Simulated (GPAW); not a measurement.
# InP (F-43m) in GPAW: settings compared

The runs below take InP through relaxation of cell and atoms, with PBE+D3(BJ), PBE+D4.

Program: GPAW 26.7.0. These are calculated values, not measurements. Logs are shortened: lines on timing, memory, paths and dates and some standing lists are left out, and cuts for length are marked. The log counts tension as positive stress, the text compression.

## 1. The structure

Symmetry: F-43m, No. 216, cubic system. The conventional cell has a = 5.861 Å, b = 5.861 Å, c = 5.861 Å, α = 90.00°, β = 90.00°, γ = 90.00°. Around In (site symmetry -43m) lie 4 P at 2.54 Å. Around P (site symmetry -43m) lie 4 In at 2.54 Å.

## 2. Relaxation of cell and atoms, PBE+D3(BJ), target pressure -1 GPa, at which the enthalpy is minimised

run.py reads:

```python
from ase.calculators.mixing import SumCalculator
from ase.filters import FrechetCellFilter
from ase.io import read, write
from ase.optimize import LBFGS
from ase.units import GPa
from dftd3.ase import DFTD3
from gpaw import GPAW, PW

atoms = read('InP.xyz')

calc = GPAW(mode=PW(600),
            xc='PBE',
            kpts={'size': (8, 8, 8), 'gamma': True},
            occupations={'name': 'fermi-dirac', 'width': 0.05},
            nbands=18,
            convergence={'density': 1e-05, 'forces': 0.0001},
            maxiter=150,
            txt='gpaw.txt')
atoms.calc = SumCalculator([calc, DFTD3(method='pbe', damping='d3bj')])
opt = LBFGS(FrechetCellFilter(atoms, scalar_pressure=-1 * GPa), trajectory='relax.traj', logfile='-')
done = opt.run(fmax=0.02, steps=60)
calc.write('gs.gpw')
write('result.traj', atoms)
print('Converged:', done)
print('Cell:', atoms.cell.cellpar().round(4))
print('Volume:', round(atoms.get_volume(), 4))
print(atoms.get_scaled_positions().round(5))
```

InP.xyz reads:

```xyz
2
Lattice="0.0000000000 2.9305000000 2.9305000000 2.9305000000 0.0000000000 2.9305000000 2.9305000000 2.9305000000 0.0000000000" Properties=species:S:1:pos:R:3 pbc="T T T"
In     0.0000000000      0.0000000000      0.0000000000
P      4.3957500000      4.3957500000      4.3957500000
```

Potentials or basis: GPAW PAW data sets (gpaw-data 1.2.1), pw.

Command:

```bash
OMP_NUM_THREADS=1 python run.py
```

gpaw.txt:

```text
__  _  _
 | _ |_)|_||  |
 |__||  | ||/\| - 26.7.0

Input parameters:
  mode=PW(ecut=600.0),
  convergence={'density': 1e-05, 'forces': 0.0001},
  kpts=MonkhorstPack(size=(8, 8, 8), gamma=True),
  maxiter=150,
  nbands=18,
  occupations=Occupations(name='fermi-dirac', width=0.05),
  xc=XC(name='PBE')

Diagonalizing LCAO Hamiltonian
Converting LCAO to pw mode

                     P

       In

Atoms  # Å, Bohr magnetons
|   | symbol |        x |        y |        z |    initial magnetic moments |
|---|--------|----------|----------|----------|-----------------------------|
| 0 |     In | 0.000000 | 0.000000 | 0.000000 | ( 0.0000,  0.0000,  0.0000) |
| 1 |      P | 4.395750 | 4.395750 | 4.395750 | ( 0.0000,  0.0000,  0.0000) |

Unit cell  # Å
| periodic |        x |        y |        z |  lengths |    angles |
|----------|----------|----------|----------|----------|-----------|
|      yes | 0.000000 | 2.930500 | 2.930500 | 4.144353 | 60.000000 |
|      yes | 2.930500 | 0.000000 | 2.930500 | 4.144353 | 60.000000 |
|      yes | 2.930500 | 2.930500 | 0.000000 | 4.144353 | 60.000000 |

Number of symmetries: 24
Symmetry operations  # r_c * U_cc + t_c -> r_c
|    | kind |            matrix            |
|----|------|------------------------------|
|  0 |  E   |  1, 0, 0,  0, 1, 0,  0, 0, 1 |
|  1 |  σ   |  1, 0, 0,  0, 0, 1,  0, 1, 0 |
|  2 |  σ   |  1, 0,-1,  0, 1,-1,  0, 0,-1 |
|  3 |  C3  |  1, 0,-1,  0, 0,-1,  0, 1,-1 |
|  4 |  C3  |  1,-1, 0,  0,-1, 1,  0,-1, 0 |
|  5 |  σ   |  1,-1, 0,  0,-1, 0,  0,-1, 1 |
|  6 |  σ   |  0, 1, 0,  1, 0, 0,  0, 0, 1 |
|  7 |  C3  |  0, 1, 0,  0, 0, 1,  1, 0, 0 |
|  8 |  C2  |  0, 1,-1,  1, 0,-1,  0, 0,-1 |
|  9 |  S4  |  0, 1,-1,  0, 0,-1,  1, 0,-1 |
| 10 |  C3  |  0, 0, 1,  1, 0, 0,  0, 1, 0 |
| 11 |  σ   |  0, 0, 1,  0, 1, 0,  1, 0, 0 |
| 12 |  S4  |  0, 0,-1,  1, 0,-1,  0, 1,-1 |
| 13 |  C3  |  0, 0,-1,  0, 1,-1,  1, 0,-1 |
| 14 |  S4  |  0,-1, 1,  1,-1, 0,  0,-1, 0 |
| 15 |  C2  |  0,-1, 1,  0,-1, 0,  1,-1, 0 |
| 16 |  C3  |  0,-1, 0,  1,-1, 0,  0,-1, 1 |
| 17 |  S4  |  0,-1, 0,  0,-1, 1,  1,-1, 0 |
| 18 |  S4  | -1, 1, 0, -1, 0, 1, -1, 0, 0 |
| 19 |  C3  | -1, 1, 0, -1, 0, 0, -1, 0, 1 |
| 20 |  C3  | -1, 0, 1, -1, 1, 0, -1, 0, 0 |
| 21 |  S4  | -1, 0, 1, -1, 0, 0, -1, 1, 0 |
| 22 |  σ   | -1, 0, 0, -1, 1, 0, -1, 0, 1 |
| 23 |  C2  | -1, 0, 0, -1, 0, 1, -1, 1, 0 |

BZ-sampling:
  Number of BZ points: 512
  Number of IBZ points: 29

  Monkhorst-Pack size: [8, 8, 8]
  Monkhorst-Pack shift: [0.0625, 0.0625, 0.0625]

K-points  # in reciprocal-cell coordinates
|     |                                coordinates |     weight |
|-----|--------------------------------------------|------------|
|   0 | (  0.00000000,   0.00000000,   0.00000000) | 0.00195312 |
|   1 | (  0.12500000,   0.12500000,   0.00000000) | 0.01171875 |
|   2 | (  0.12500000,   0.12500000,   0.12500000) | 0.01562500 |
|   3 | (  0.25000000,   0.12500000,   0.12500000) | 0.02343750 |
|   4 | (  0.25000000,   0.25000000,   0.00000000) | 0.01171875 |
|   5 | (  0.25000000,   0.25000000,   0.12500000) | 0.04687500 |
|   6 | (  0.25000000,   0.25000000,   0.25000000) | 0.01562500 |
|   7 | (  0.37500000,   0.25000000,  -0.37500000) | 0.04687500 |
|   8 | (  0.37500000,   0.25000000,   0.12500000) | 0.04687500 |
|   9 | (  0.37500000,   0.25000000,   0.25000000) | 0.04687500 |
| ... |                                            |            |
|  28 | (  0.50000000,   0.50000000,   0.50000000) | 0.00781250 |
[... 142 lines left out ...]
Fermi level: 5.304
Eigenvalues  # (at kpt = [0.000, 0.000, 0.000])
| band index |      eig [eV] | occ [0-2] |
|------------|---------------|-----------|
|          0 |        -9.182 |     2.000 |
|          1 |        -9.182 |     2.000 |
|          2 |        -9.182 |     2.000 |
|          3 |        -9.028 |     2.000 |
|          4 |        -9.028 |     2.000 |
|          5 |        -6.605 |     2.000 |
[... 10 lines left out ...]
|         16 |        16.132 |     0.000 |
|         17 |        16.132 |     0.000 |

Gap: 0.711 eV
Transition (v -> c):
  (s=0, k=0, n=8, [0.00, 0.00, 0.00]) -> (s=0, k=0, n=9, [0.00, 0.00, 0.00])
No difference between direct/indirect transitions

Stress tensor  # eV/Ang^3
|         x |         y |         z |
|-----------|-----------|-----------|
| -0.019000 |  0.000000 |  0.000000 |
|  0.000000 | -0.019000 |  0.000000 |
|  0.000000 |  0.000000 | -0.019000 |

Forces  # eV/Ang
|        x |       y |       z |
|----------|---------|---------|
| -0.00000 | 0.00000 | 0.00000 |  # In   0
|  0.00000 | 0.00000 | 0.00000 |  # P    1

Interpolating wave functions to new cell

                     P

       In

Atoms  # Å, Bohr magnetons
|   | symbol |         x |        y |        z |    initial magnetic moments |
|---|--------|-----------|----------|----------|-----------------------------|
| 0 |     In | -0.000000 | 0.000000 | 0.000000 | ( 0.0000,  0.0000,  0.0000) |
| 1 |      P |  4.404816 | 4.404816 | 4.404816 | ( 0.0000,  0.0000,  0.0000) |

Unit cell  # Å
| periodic |        x |         y |         z |  lengths |    angles |
|----------|----------|-----------|-----------|----------|-----------|
|      yes | 0.000000 |  2.936544 |  2.936544 | 4.152900 | 60.000000 |
|      yes | 2.936544 | -0.000000 |  2.936544 | 4.152900 | 60.000000 |
|      yes | 2.936544 |  2.936544 | -0.000000 | 4.152900 | 60.000000 |

Number of symmetries: 24
Symmetry operations  # r_c * U_cc + t_c -> r_c
|    | kind |            matrix            |
|----|------|------------------------------|
|  0 |  E   |  1, 0, 0,  0, 1, 0,  0, 0, 1 |
|  1 |  σ   |  1, 0, 0,  0, 0, 1,  0, 1, 0 |
|  2 |  σ   |  1, 0,-1,  0, 1,-1,  0, 0,-1 |
|  3 |  C3  |  1, 0,-1,  0, 0,-1,  0, 1,-1 |
|  4 |  C3  |  1,-1, 0,  0,-1, 1,  0,-1, 0 |
|  5 |  σ   |  1,-1, 0,  0,-1, 0,  0,-1, 1 |
|  6 |  σ   |  0, 1, 0,  1, 0, 0,  0, 0, 1 |
|  7 |  C3  |  0, 1, 0,  0, 0, 1,  1, 0, 0 |
|  8 |  C2  |  0, 1,-1,  1, 0,-1,  0, 0,-1 |
|  9 |  S4  |  0, 1,-1,  0, 0,-1,  1, 0,-1 |
| 10 |  C3  |  0, 0, 1,  1, 0, 0,  0, 1, 0 |
| 11 |  σ   |  0, 0, 1,  0, 1, 0,  1, 0, 0 |
| 12 |  S4  |  0, 0,-1,  1, 0,-1,  0, 1,-1 |
| 13 |  C3  |  0, 0,-1,  0, 1,-1,  1, 0,-1 |
| 14 |  S4  |  0,-1, 1,  1,-1, 0,  0,-1, 0 |
| 15 |  C2  |  0,-1, 1,  0,-1, 0,  1,-1, 0 |
| 16 |  C3  |  0,-1, 0,  1,-1, 0,  0,-1, 1 |
| 17 |  S4  |  0,-1, 0,  0,-1, 1,  1,-1, 0 |
| 18 |  S4  | -1, 1, 0, -1, 0, 1, -1, 0, 0 |
| 19 |  C3  | -1, 1, 0, -1, 0, 0, -1, 0, 1 |
| 20 |  C3  | -1, 0, 1, -1, 1, 0, -1, 0, 0 |
| 21 |  S4  | -1, 0, 1, -1, 0, 0, -1, 1, 0 |
| 22 |  σ   | -1, 0, 0, -1, 1, 0, -1, 0, 1 |
| 23 |  C2  | -1, 0, 0, -1, 0, 1, -1, 1, 0 |

BZ-sampling:
  Number of BZ points: 512
  Number of IBZ points: 29

  Monkhorst-Pack size: [8, 8, 8]
  Monkhorst-Pack shift: [0.0625, 0.0625, 0.0625]

K-points  # in reciprocal-cell coordinates
|     |                                coordinates |     weight |
|-----|--------------------------------------------|------------|
|   0 | (  0.00000000,   0.00000000,   0.00000000) | 0.00195312 |
|   1 | (  0.12500000,   0.12500000,   0.00000000) | 0.01171875 |
|   2 | (  0.12500000,   0.12500000,   0.12500000) | 0.01562500 |
|   3 | (  0.25000000,   0.12500000,   0.12500000) | 0.02343750 |
|   4 | (  0.25000000,   0.25000000,   0.00000000) | 0.01171875 |
|   5 | (  0.25000000,   0.25000000,   0.12500000) | 0.04687500 |
|   6 | (  0.25000000,   0.25000000,   0.25000000) | 0.01562500 |
|   7 | (  0.37500000,   0.25000000,  -0.37500000) | 0.04687500 |
|   8 | (  0.37500000,   0.25000000,   0.12500000) | 0.04687500 |
|   9 | (  0.37500000,   0.25000000,   0.25000000) | 0.04687500 |
| ... |                                            |            |
|  28 | (  0.50000000,   0.50000000,   0.50000000) | 0.00781250 |
[... 140 lines left out ...]
Fermi level: 5.222
Eigenvalues  # (at kpt = [0.000, 0.000, 0.000])
| band index |      eig [eV] | occ [0-2] |
|------------|---------------|-----------|
|          0 |        -9.235 |     2.000 |
|          1 |        -9.235 |     2.000 |
|          2 |        -9.235 |     2.000 |
|          3 |        -9.084 |     2.000 |
|          4 |        -9.084 |     2.000 |
|          5 |        -6.628 |     2.000 |
[... 10 lines left out ...]
|         16 |        16.053 |     0.000 |
|         17 |        16.053 |     0.000 |

Gap: 0.677 eV
Transition (v -> c):
  (s=0, k=0, n=8, [0.00, 0.00, 0.00]) -> (s=0, k=0, n=9, [0.00, 0.00, 0.00])
No difference between direct/indirect transitions

Stress tensor  # eV/Ang^3
|         x |         y |         z |
|-----------|-----------|-----------|
| -0.016175 |  0.000000 |  0.000000 |
|  0.000000 | -0.016175 |  0.000000 |
|  0.000000 |  0.000000 | -0.016175 |

Forces  # eV/Ang
|       x |        y |        z |
|---------|----------|----------|
| 0.00000 | -0.00000 | -0.00000 |  # In   0
| 0.00000 | -0.00000 |  0.00000 |  # P    1

Interpolating wave functions to new cell

                     P

       In

Atoms  # Å, Bohr magnetons
|   | symbol |        x |         y |         z |    initial magnetic moments |
|---|--------|----------|-----------|-----------|-----------------------------|
| 0 |     In | 0.000000 | -0.000000 | -0.000000 | ( 0.0000,  0.0000,  0.0000) |
| 1 |      P | 4.435794 |  4.435794 |  4.435794 | ( 0.0000,  0.0000,  0.0000) |

Unit cell  # Å
| periodic |         x |         y |         z |  lengths |    angles |
|----------|-----------|-----------|-----------|----------|-----------|
|      yes | -0.000000 |  2.957196 |  2.957196 | 4.182106 | 60.000000 |
|      yes |  2.957196 | -0.000000 |  2.957196 | 4.182106 | 60.000000 |
|      yes |  2.957196 |  2.957196 | -0.000000 | 4.182106 | 60.000000 |

Number of symmetries: 24
Symmetry operations  # r_c * U_cc + t_c -> r_c
|    | kind |            matrix            |
|----|------|------------------------------|
|  0 |  E   |  1, 0, 0,  0, 1, 0,  0, 0, 1 |
|  1 |  σ   |  1, 0, 0,  0, 0, 1,  0, 1, 0 |
|  2 |  σ   |  1, 0,-1,  0, 1,-1,  0, 0,-1 |
|  3 |  C3  |  1, 0,-1,  0, 0,-1,  0, 1,-1 |
|  4 |  C3  |  1,-1, 0,  0,-1, 1,  0,-1, 0 |
|  5 |  σ   |  1,-1, 0,  0,-1, 0,  0,-1, 1 |
|  6 |  σ   |  0, 1, 0,  1, 0, 0,  0, 0, 1 |
|  7 |  C3  |  0, 1, 0,  0, 0, 1,  1, 0, 0 |
|  8 |  C2  |  0, 1,-1,  1, 0,-1,  0, 0,-1 |
|  9 |  S4  |  0, 1,-1,  0, 0,-1,  1, 0,-1 |
| 10 |  C3  |  0, 0, 1,  1, 0, 0,  0, 1, 0 |
| 11 |  σ   |  0, 0, 1,  0, 1, 0,  1, 0, 0 |
| 12 |  S4  |  0, 0,-1,  1, 0,-1,  0, 1,-1 |
| 13 |  C3  |  0, 0,-1,  0, 1,-1,  1, 0,-1 |
| 14 |  S4  |  0,-1, 1,  1,-1, 0,  0,-1, 0 |
| 15 |  C2  |  0,-1, 1,  0,-1, 0,  1,-1, 0 |
| 16 |  C3  |  0,-1, 0,  1,-1, 0,  0,-1, 1 |
| 17 |  S4  |  0,-1, 0,  0,-1, 1,  1,-1, 0 |
| 18 |  S4  | -1, 1, 0, -1, 0, 1, -1, 0, 0 |
| 19 |  C3  | -1, 1, 0, -1, 0, 0, -1, 0, 1 |
| 20 |  C3  | -1, 0, 1, -1, 1, 0, -1, 0, 0 |
| 21 |  S4  | -1, 0, 1, -1, 0, 0, -1, 1, 0 |
| 22 |  σ   | -1, 0, 0, -1, 1, 0, -1, 0, 1 |
| 23 |  C2  | -1, 0, 0, -1, 0, 1, -1, 1, 0 |

BZ-sampling:
  Number of BZ points: 512
  Number of IBZ points: 29

  Monkhorst-Pack size: [8, 8, 8]
  Monkhorst-Pack shift: [0.0625, 0.0625, 0.0625]

K-points  # in reciprocal-cell coordinates
|     |                                coordinates |     weight |
|-----|--------------------------------------------|------------|
|   0 | (  0.00000000,   0.00000000,   0.00000000) | 0.00195312 |
|   1 | (  0.12500000,   0.12500000,   0.00000000) | 0.01171875 |
|   2 | (  0.12500000,   0.12500000,   0.12500000) | 0.01562500 |
|   3 | (  0.25000000,   0.12500000,   0.12500000) | 0.02343750 |
|   4 | (  0.25000000,   0.25000000,   0.00000000) | 0.01171875 |
|   5 | (  0.25000000,   0.25000000,   0.12500000) | 0.04687500 |
|   6 | (  0.25000000,   0.25000000,   0.25000000) | 0.01562500 |
|   7 | (  0.37500000,   0.25000000,  -0.37500000) | 0.04687500 |
|   8 | (  0.37500000,   0.25000000,   0.12500000) | 0.04687500 |
|   9 | (  0.37500000,   0.25000000,   0.25000000) | 0.04687500 |
| ... |                                            |            |
|  28 | (  0.50000000,   0.50000000,   0.50000000) | 0.00781250 |
[... 141 lines left out ...]
Fermi level: 4.945
Eigenvalues  # (at kpt = [0.000, 0.000, 0.000])
| band index |      eig [eV] | occ [0-2] |
|------------|---------------|-----------|
|          0 |        -9.415 |     2.000 |
|          1 |        -9.415 |     2.000 |
|          2 |        -9.415 |     2.000 |
|          3 |        -9.274 |     2.000 |
|          4 |        -9.274 |     2.000 |
|          5 |        -6.707 |     2.000 |
[... 10 lines left out ...]
|         16 |        15.784 |     0.000 |
|         17 |        15.784 |     0.000 |

Gap: 0.563 eV
Transition (v -> c):
  (s=0, k=0, n=8, [0.00, 0.00, 0.00]) -> (s=0, k=0, n=9, [0.00, 0.00, 0.00])
No difference between direct/indirect transitions

Stress tensor  # eV/Ang^3
|         x |         y |         z |
|-----------|-----------|-----------|
| -0.007118 |  0.000000 |  0.000000 |
|  0.000000 | -0.007118 |  0.000000 |
|  0.000000 |  0.000000 | -0.007118 |

Forces  # eV/Ang
|       x |        y |        z |
|---------|----------|----------|
| 0.00000 |  0.00000 | -0.00000 |  # In   0
| 0.00000 | -0.00000 |  0.00000 |  # P    1

# Writing to gs.gpw (mode='')
```

Wall time 43 s (1 thread of Arm Neoverse V1, shared host); peak memory 0.22 GiB.

What came out:

* Free energy: -9.2390 eV
* Relaxed volume: 25.86 Å³/atom
* Relaxed cell: a = 4.182 Å, b = 4.182 Å, c = 4.182 Å, α = 60.00°, β = 60.00°, γ = 60.00°
* Space group after relaxing (to 0.05 Å): F-43m (No. 216)
* Energy change on relaxing (the enthalpy is what falls): +0.2 meV/atom
* Ionic steps: 3
* Pressure after relaxing: -1.0 GPa
* Band gap on the k mesh: 0.56 eV, direct
* Dispersion energy per atom: -0.304 eV

The path:
```csv
step,energy change (eV),largest force (eV/Å),pressure (GPa),volume (Å³)
1,0.0000,0.0000,0.84,50.33
2,-0.0013,0.0000,0.41,50.65
3,0.0004,0.0000,-0.95,51.72
```

Final structure:
```xyz
2
Lattice="0.0000 2.9572 2.9572 2.9572 0.0000 2.9572 2.9572 2.9572 0.0000" Properties=species:S:1:pos:R:3 pbc="T T T"
In    0.0000    0.0000    0.0000
P     4.4358    4.4358    4.4358
```

Caveat: the real-space grid changes only in steps as the cell moves; spin-orbit coupling is left out, which moves the levels of the heavy elements.

(Continued in part 2 of 2.)
